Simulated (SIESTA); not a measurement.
TaS2:

```
Ta S
1.0
     3.40544   -0.02806   -0.02647
    -1.72701    2.87427    0.00988
    -0.04630   -0.00677    5.84791
Ta S
1 2
Direct
  0.00000 0.00000 0.00000
  0.66667 0.33333 0.75000
  0.33333 0.66667 0.25000
```

The cell isn't the ideal one: cell strained at random at fixed volume.

```yaml
Program: SIESTA 5.4.2
Task: relaxation of the atoms
Functional: RPBE
Potentials_or_basis: PseudoDojo 0.5 stringent (PBE files)
Basis: DZP (energy shift 0.01 Ry)
Grid_cutoff: 800 Ry
Energy_shift: 0.01 Ry
k_mesh: 9 × 9 × 5
Occupations: fermi-dirac, width 0.05 eV
Spin: no spin polarisation
```

At the start: volume 18.98 Å³/atom.

Q: Where does the relaxation end?

A: Over 6 steps the energy falls by 56.3 meV/atom; space group P-1 (No. 2, to 0.05 Å).

The path:
| step | energy change (eV) | largest force (eV/Å) |
| --- | --- | --- |
| 1 | 0.0000 | 1.7183 |
| 2 | -0.1542 | 0.4840 |
| 3 | -0.0943 | 1.0524 |
| 4 | -0.1686 | 0.0675 |
| 5 | -0.0981 | 0.7892 |
| 6 | -0.1690 | 0.0217 |

Final structure:
```
Ta S
1.0
     3.40544   -0.02806   -0.02647
    -1.72701    2.87427    0.00988
    -0.04630   -0.00677    5.84791
Ta S
1 2
Direct
  0.00000 0.00000 0.00000
  0.65924 0.32626 0.73278
  0.34076 0.67374 0.26722
```

Caveat: semicore shells carry a single zeta, which can move pressures by several GPa and volumes by a few percent; the potentials were made for another functional, which shifts forces and pressure; the basis of atomic orbitals isn't converged, which shifts pressures, moduli and gaps.

Time and hardware: the RPBE relaxation behind this (3 atoms in its input) took 2.2 min (wall time) on one thread of Arm Neoverse V2. Command: `siesta TaS2.fdf > TaS2.out 2>&1`. The host was shared with other jobs, which can slow a run.
